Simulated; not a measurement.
# Several inputs for LaF3

Cell: a COD entry, its atoms then relaxed with PBE in this cell.

Space group P-3c1 (No. 165); a = 7.1900, c = 7.3670 Å, γ = 120.00°.

| site | Wyckoff | site symmetry | x | y | z |
| --- | --- | --- | --- | --- | --- |
| La | 6f | .2. | 0.6576 | 0.0000 | 0.2500 |
| F7 | 12g | 1 | 0.3693 | 0.0591 | 0.0804 |
| F19 | 4d | 3.. | 0.3333 | 0.6667 | 0.1828 |
| F23 | 2a | 32. | 0.0000 | 0.0000 | 0.2500 |

One atom of each set is listed.

Reference run. Computed with an electronic-structure code: DFT, PBE, plane waves and PAW, scalar-relativistic, 420 eV cutoff, Γ-centred 3×3×3 k-points, Fermi–Dirac smearing 0.02 eV.

It gives V_zz (10²¹ V/m²) La -3.86 (η 0.85), F19 -3.62 (η 0.00), among others. Each of these runs changes the input as listed (caps on SCF iterations aside):

A. hamiltonian.hubbard: not typed → {sites: [{species: La, l: f, u_eff: 4.0}], double_counting: amf}
B. scf.occupations.method: fermi_dirac → gaussian; scf.occupations.width: 0.02 → 0.01; basis.ecutwfc: not typed → 200 eV

Problem. How does each run end, and how far do the gradients move?

Solution. 

```json
{"run": "A", "La V_zz (η)": "-3.86 (0.85)", "F19 V_zz (η)": "-3.63 (0.00)", "largest change of a gradient tensor, all atoms": "0.01", "note": "converged"}
{"run": "B", "La V_zz (η)": "4.23 (0.71)", "F19 V_zz (η)": "-2.55 (0.00)", "largest change of a gradient tensor, all atoms": "1.09", "note": "converged; cutoff below the recommended one; on La the largest value lies along another axis"}
```

Run B moves them most, on La (V_zz from -3.86 to 4.23); against its own size the tensor moves most on F7 among sites above 0.3 (by 0.93, V_zz from -2.20 to -1.29).

In run B the shift comes from basis.ecutwfc: the other keys steer the path to self-consistency or leave the density as it is (the gap is far wider than the smearing).

On the reference run: Without spin–orbit coupling (the program notes it for La) the gradients can shift by some per cent, and by up to a factor of two, as the program warns.

Run times: 3 timed runs behind this (inputs of 24 atoms) needed 17 to 81 s of wall time each, on one thread of Intel Xeon Platinum 8259CL (Skylake/Cascade Lake). Launch command: `dft run input.yaml --threads 1 --pin off --max-ram 3072MiB --backend cpu --events-out ev --progress --plain --runs-dir out`. The hosts were shared, so the times are rough. The program was a development build.
